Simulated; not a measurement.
AlRh, 2 atoms in the cell. Symmetry: Pm-3m, No. 221, cubic system. The conventional cell has a = 2.977 Å, b = 2.977 Å, c = 2.977 Å, α = 90.00°, β = 90.00°, γ = 90.00°. Rh (site symmetry m-3m) is surrounded by 8 Al at 2.58 Å. Al (site symmetry m-3m) is surrounded by 8 Rh at 2.58 Å. The cell comes from a database or a generator and needn't be the stable form of this composition.

```yaml
Program: an electronic-structure code
Task: relaxation of cell and atoms
Functional: HSE03
Potentials_or_basis: built-in PAW
Cutoff: "420 eV (not typed: the program's choice for these potentials)"
k_mesh: 5 × 5 × 5
Occupations: fermi-dirac, width 0.05 eV
Spin: no spin polarisation
```

Hardware: 1 × NVIDIA H100 80GB HBM3 with 2 threads of AMD EPYC 7R13 Processor (Zen 3), with other jobs on the host.

Question: Estimate the wall time of this run.

Answer: Wall time 18 s on 1 × NVIDIA H100 80GB HBM3 with 2 threads of AMD EPYC 7R13 Processor (Zen 3), on a shared host, peak memory 1.7 GiB. Counts: scf iterations 67, plane waves 485, k points 10, bands 14, ion steps 4.
